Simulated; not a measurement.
## Field gradients of Ca₃P₂O₈ from run to run

Cell of run 1: a structure deposited in the COD, atoms as given.

```cif
data_Ca3P2O8
_symmetry_space_group_name_H-M 'R-3m:H'
_symmetry_Int_Tables_number 166
_cell_length_a 5.2522
_cell_length_b 5.2522
_cell_length_c 18.6900
_cell_angle_alpha 90.000
_cell_angle_beta 90.000
_cell_angle_gamma 120.000
loop_
_atom_site_label
_atom_site_type_symbol
_atom_site_symmetry_multiplicity
_atom_site_Wyckoff_symbol
_atom_site_fract_x
_atom_site_fract_y
_atom_site_fract_z
Ca1 Ca 3 a 0.0000 0.0000 0.0000
Ca2 Ca 6 c 0.0000 0.0000 0.2036
P P 6 c 0.0000 0.0000 0.4051
O6 O 6 c 0.0000 0.0000 0.3237
O8 O 18 h 0.8404 0.6808 0.4328
```

One atom of each set is listed; the run and its k-mesh use a cell of 13 atoms with edges of 6.93, 6.93, 6.93 Å.

Relaxed positions (PBE, cell held):

Ca1 (0.0000, 0.0000, 0.0000)
Ca2 (0.0000, 0.0000, 0.2035)
P (0.0000, 0.0000, 0.4050)
O6 (0.0000, 0.0000, 0.3229)
O8 (0.8388, 0.6776, 0.4330)

All runs are DFT with the program (plane waves and PAW, scalar-relativistic unless spin–orbit coupling is named, Γ-centred meshes, Fermi–Dirac smearing where given) in this cell.

Run 1: PBE, atoms as given; 420 eV, 5×5×5 k-points, smearing 0.02 eV.
Run 2: PBE, atoms relaxed; 420 eV, 5×5×5 k-points, smearing 0.02 eV.
Run 3: r2SCAN, at the relaxed atoms; 500 eV, 5×5×5 k-points, smearing 0.02 eV.

```csv
run,Ca1 V_zz (η),Ca2 V_zz (η),O6 V_zz (η),O8 V_zz (η)
1,-4.61 (0.00),-3.74 (0.00),7.95 (0.00),7.52 (0.32)
2,?,?,?,?
3,-5.03 (0.00),-4.09 (0.00),8.44 (0.00),8.18 (0.29)
```

V_zz in 10²¹ V/m²; 4 of the 5 sets of like atoms are followed.

(1) Estimate the row of run 2.

## Answers

(1) Ca1: -4.78 (0.00); Ca2: -3.91 (0.00); O6: 8.36 (0.00); O8: 7.96 (0.29). It lies nearest to run 3, from whose tensors on these sites it differs by 0.24 at most (largest principal value of the difference, on Ca1). Taken one at a time, the positions of the atoms (as given or relaxed) move the tensors on these sites by up to 0.44 (largest principal value of the change, on O8), the functional (r2SCAN with its higher cutoff) by 0.24 (Ca1).

In runs 1, 3 the atoms aren't at the calculated equilibrium (largest force 0.82, 0.56 eV/Å). The cell isn't the equilibrium one in run 1 (calculated pressure 6 GPa), and the entry's cell may itself be off.

Time and hardware: 3 timed runs behind this (inputs of 13 atoms) took 13 to 31 s of wall time each, on one thread of Arm Neoverse V2. Launch command: `dft run input.yaml --threads 1 --pin off --max-ram 2560MiB --backend cpu --events-out ev --progress --plain --runs-dir out`. The hosts were shared, and the program was a development build.
